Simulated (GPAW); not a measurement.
Runs of GPAW 26.7.0 on SiC (Moissanite). It takes space group P6_3mc (No. 186, hexagonal). Conventional cell: a = 3.076 Å, b = 3.076 Å, c = 5.048 Å, α = 90.00°, β = 90.00°, γ = 120.00°. Si (site symmetry 3m) is surrounded by 4 C at 1.87 to 1.94 Å. Around C (site symmetry 3m) lie 4 Si at 1.87 to 1.94 Å. 

```csv
task,level,potentials or basis,cell,older calculator (legacy_gpaw),band path,band points,data set,optimizer,pressure (GPa),V0 of scaled cells (Å³/atom),B0 (GPa),largest force (eV/Å)
equation of state,C09-vdW,"GPAW PAW data sets (gpaw-data 1.2.1), pw",as given,-,-,-,-,-,-,(a),219,-
equation of state,optB88-vdW,"GPAW PAW data sets (gpaw-data 1.2.1), pw",as given,yes,-,-,-,-,-,10.61,212,-
band structure,LDA,"JTH PAW 2.0, LDA, pw",as given,-,"GMKGALHA,LM,KH",100,"C jth, Si jth",-,(b),-,-,0.73
relaxation of cell and atoms,r4SCAN,"GPAW PAW data sets (gpaw-data 1.2.1), pw",relaxed,-,-,-,-,BFGS,0.2,-,-,0.01
```

Alike in all rows: no spin polarisation; k mesh 7 × 7 × 4; cutoff (eV) 800; smearing fermi-dirac 0.05 eV.

Question: Fill in the values left out.

Answer: (a) 10.50; (b) -4.3.

Caveats: the PAW data sets were made with another functional, which shifts forces and pressure a little (some runs); the cell was scaled at fixed shape and fractional positions, which overstates the stiffness of a crystal with free parameters, most of all of layers and chains (some runs); the program truncates these outside data sets (some runs); the real-space grid changes only in steps as the cell moves (some runs).

Wall times with 4 atoms in the input: C09-vdW equation of state, 81 s; optB88-vdW equation of state, 82 s; LDA band structure, 2.2 min; r4SCAN cell relaxation, 14 min. They ran on one thread of Intel Xeon 6975P-C (Granite Rapids). Each time covers all that its run computed. The hosts were shared, so the times are rough.
